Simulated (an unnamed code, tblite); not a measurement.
## A script for MgCdTe₂ (GFN2-xTB)

These are simulated results from tblite 0.8.0, not measurements. The cell began as a database structure and was relaxed with r2SCAN in plane waves (unnamed code). It may be hypothetical. All runs are without spin polarisation.

The symmetry is R3m (No. 160, trigonal); conventional cell a = 4.610 Å, c = 22.501 Å, 34.51 Å³ an atom. Mg is surrounded by 4 Te at 2.80 Å; Cd is surrounded by 4 Te at 2.84 Å; Te is surrounded by 3 Mg at 2.80 Å and 1 Cd at 2.84 Å; Te is surrounded by 1 Mg at 2.80 Å and 3 Cd at 2.84 Å.

tblite solves periodic systems at the zone centre alone, so the script builds a cluster of 3×3×1 conventional cells (108 atoms), which folds in a coarse mesh of k points.

The script, run.py:

```python
import json
from ase import Atoms
from ase.build import make_supercell
from ase.units import Bohr, GPa, Hartree
from tblite.interface import Calculator

atoms = Atoms(['Mg', 'Cd', 'Te', 'Te'],
              cell=[[2.30511216, 1.33085713, 7.50036758], [-2.30511216, 1.33085713, 7.50036758], [0.0, -2.66171426, 7.50036758]],
              scaled_positions=[[0.500834055, 0.500834055, 0.500834055], [0.999498285, 0.999498285, 0.999498285], [0.873305873, 0.873305873, 0.873305873], [0.376362787, 0.376362787, 0.376362787]],
              pbc=True)
cluster = make_supercell(atoms, [[0, 3, -3], [3, -3, 0], [-1, -1, -1]])
calc = Calculator('GFN2-xTB', cluster.numbers, cluster.positions / Bohr, lattice=cluster.cell[:] / Bohr, periodic=cluster.pbc)
calc.set('temperature', 0.02 / Hartree)
calc.set('max-iter', 150)
res = calc.singlepoint()
levels = res.get('orbital-energies') * Hartree
nv = round(res.get('orbital-occupations').sum() / 2)
cells = len(cluster) // len(atoms)
out = {'energy_per_cell': res.get('energy') * Hartree / cells, 'homo': levels[nv - 1], 'lumo': levels[nv],
       'stress': (-res.get('virial') * Hartree / cluster.get_volume() / GPa).tolist(), 'charges': res.get('charges')[:len(atoms)].tolist(), 'electrons': 2 * nv / cells}
json.dump(out, open('results.json', 'w'))
for key, value in out.items():
    print(key, value)
```

Command: `python run.py`.

What it printed:

```
------------------------------------------------------------
  cycle        total energy    energy error   density error
------------------------------------------------------------
      1     -182.5916224553  -1.8305878E+02   5.3531550E-01
      2     -162.6801206755   1.9911502E+01   3.6104044E-01
      3     -163.0340496196  -3.5392894E-01   9.0121269E-01
      4     -162.4272081596   6.0684146E-01   8.3027992E-01
      5     -197.2827366621  -3.4855529E+01   4.2314546E-01
      6     -202.2964708572  -5.0137342E+00   2.0470957E-01
      7     -200.9695122121   1.3269586E+00   3.0911493E-01
      8     -201.1257117919  -1.5619958E-01   3.1839159E-01
      9     -201.2758649889  -1.5015320E-01   2.6441324E-01
     10     -202.4539040171  -1.1780390E+00   1.3637902E-01
     11     -202.9478274107  -4.9392339E-01   7.2281308E-02
     12     -203.1131307984  -1.6530339E-01   3.9864109E-02
     13     -203.2155515767  -1.0242078E-01   2.2402205E-02
     14     -203.2498547047  -3.4303128E-02   1.6039026E-02
     15     -203.2607749579  -1.0920253E-02   1.1107261E-02
     16     -203.2765441726  -1.5769215E-02   4.8762693E-03
     17     -203.2780547483  -1.5105757E-03   2.3463069E-03
     18     -203.2780869197  -3.2171426E-05   2.0678708E-03
     19     -203.2780932302  -6.3105526E-06   1.8510314E-03
     20     -203.2776109847   4.8224556E-04   1.8814397E-03
     21     -203.2781582884  -5.4730373E-04   7.5845990E-04
     22     -203.2781792980  -2.1009529E-05   6.9301569E-04
     23     -203.2781818608  -2.5628264E-06   4.3384766E-04
     24     -203.2781833810  -1.5201763E-06   6.0715430E-05
     25     -203.2781821953   1.1856415E-06   9.0037807E-05
     26     -203.2781828738  -6.7851798E-07   6.6813275E-05
     27     -203.2781831519  -2.7801968E-07   4.8820887E-05
     28     -203.2781831995  -4.7689554E-08   4.5430046E-05
     29     -203.2781834009  -2.0140121E-07   4.2511149E-05
     30     -203.2781834083  -7.3891044E-09   2.1313848E-05
     31     -203.2781834309  -2.2599721E-08   1.2740867E-05
------------------------------------------------------------

energy_per_cell -204.86967109893354
homo -9.460560018936333
lumo -7.861021968361733
stress [[1.4431215513230826, -0.0001246542484214991, 1.2842244421141344e-06], [-0.00012465424842149342, 1.4429775662741122, -1.6240243316483418e-06], [1.2842244421566135e-06, -1.6240243316293524e-06, -0.16799661783001377]]
charges [0.37381852149295874, -0.13202082448682617, -0.136875805389549, -0.10492800760560697]
electrons 16.0
```

The cycle table is in hartree for the whole cluster, and the lines after it are in eV (the energy for one cell). The printed stress is in GPa and positive in compression, and the pressure is its mean diagonal.

GFN2-xTB gives a gap of 1.60 eV. On the same cell, plane-wave PBE (unnamed code, 6×6×6 k points and the special points) gives a gap of 1.31 eV and r2SCAN a gap of 1.84 eV; on shared hosts these took about 22 and 40 core-seconds on the 4-atom cell. Spin-orbit coupling, left out in all these runs, can cut or reorder the gap by tenths of an eV, up to about 1 eV with Pb or Bi. xTB was fitted to molecules, so gaps, charges and pressures of solids can be far off, and the gap also depends on the size of the cluster.

The same script was run on cells scaled at fixed shape and fractional coordinates:

| volume (Å³/atom) | energy (meV/atom) | pressure (GPa, positive in compression) | gap (eV) |
| --- | --- | --- | --- |
| 30.37 | 100.8 | 7.70 | 2.87 |
| 32.44 | 28.9 | 3.67 | 2.15 |
| 34.51 | 0.0 | 0.91 | 1.60 |
| 36.59 | 1.1 | -1.00 | 1.18 |
| 38.66 | 23.3 | -2.35 | 0.85 |

A Birch-Murnaghan fit puts the minimum at 35.43 Å³/atom, 2.6 % above the given cell, with a bulk modulus of 33.6 GPa at fixed shape.

xTB was fitted mostly to molecules, and a small cluster samples few k points, so gaps, pressures and kinks along a curve can be far from a solid's.

Spin-orbit coupling is left out, which matters wherever the heavy atoms make up the band edges.
